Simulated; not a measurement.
## SiO$_{2}$ (P6_422), work and stress of cleavage

The calculation used an electronic-structure code, DFT r2SCAN, scalar-relativistic, plane waves, PAW. Settings: plane waves to 500 eV, k-mesh 5×5×2 (Γ-centred), Gaussian smearing 0.05 eV. No spin polarisation. Energies are free energies at this smearing, counted from the undisturbed cell; pressure is positive in compression.

The starting cell (relaxed at this level; this form isn't the usual structure):

```xyz
18
Lattice="-5.0597 0.0000 0.0000 -2.5298 -4.3818 0.0000 0.0000 0.0000 11.0822" Properties=species:S:1:pos:R:3 pbc="T T T"
Si   -3.7948   -2.1909    9.6971
Si   -3.7948   -2.1909    4.1560
Si   -1.2649   -2.1909    0.4619
Si   -1.2649   -2.1909    6.0030
Si   -2.5298    0.0000    7.8501
Si   -2.5298    0.0000    2.3090
O    -1.5805   -0.9125    1.3855
O    -1.5805   -0.9125    6.9265
O    -5.0597   -1.8250   10.6206
O    -5.0597   -1.8250    5.0795
O    -4.1104   -3.4693    8.7736
O    -4.1104   -3.4693    3.2325
O    -6.0090   -3.4693    1.3855
O    -6.0090   -3.4693    6.9265
O    -2.5298   -2.5568   10.6206
O    -2.5298   -2.5568    5.0795
O    -3.4792   -0.9125    8.7736
O    -3.4792   -0.9125    3.2325
```

The cut lies on the cell's a–b face, a (0 0 1) plane (indices in the standard cell, whose axes needn't be the Cartesian ones shown) of area 22.17 Å², between layers 0.92 Å apart. Vector c is lengthened by d along the normal with the atoms' Cartesian places fixed: one unrelaxed cut a cell. The traction is positive where the two halves pull on each other.

| d (Å) | energy (J/m²) | traction (GPa) |
| --- | --- | --- |
| -0.30 | 1.09 | -74.0 |
| -0.15 | 0.26 | -36.1 |
| 0.00 | 0.00 | 0.0 |
| 0.25 | 0.60 | 44.5 |
| 0.50 | 2.03 | 65.9 |
| 0.75 | 3.75 | 69.1 |
| 1.00 | 5.38 | 60.3 |
| 1.50 | 7.38 | 19.2 |
| 2.00 | 7.91 | 5.5 |
| 3.00 | 8.17 | 1.2 |
| 4.50 | 8.26 | 0.3 |
| 6.00 | 8.29 | 0.1 |

Question: What are the work of separation and the cleavage stress, and do they fit the universal binding curve?

Answer: The energy levels off near W ≈ 8.29 J/m² (the traction is down to 0.1 GPa), the energy of the two unrelaxed faces, 4.15 J/m² each on average. The largest sampled traction is 69.1 GPa at d = 0.75 Å, and a parabola through it and its two neighbours peaks at σ_max ≈ 69.4 GPa, d ≈ 0.69 Å. The curve E = W[1 − (1 + d/ℓ)exp(−d/ℓ)] peaks in traction at d = ℓ with σ_max = W/(eℓ); with 1 J/m² per Å = 10 GPa this W and σ_max give ℓ = 0.44 Å. A parabola through that curve at the same three d peaks at -0.03 Å, against 0.69 Å here, so the traction peaks further out than on that curve. The cut parts unlike faces (O and Si); in an ionic crystal that makes them polar, and the energy then depends on the thickness of the slab. The opened faces are metallic here, and spin polarisation, left out, could lower W. Real crystals break at far lower stress, because cracks concentrate it, and on the plane of lowest W, which needn't be this one.

The cut is rigid; relaxing the faces lowers these energies and usually the stresses.

The gap closes along the scan, which can put kinks into the curve.

Cost: 12 runs of about 16 core-minutes in all, on Oxide Virtual Turin-like Processor (Zen 5) (shared hosts).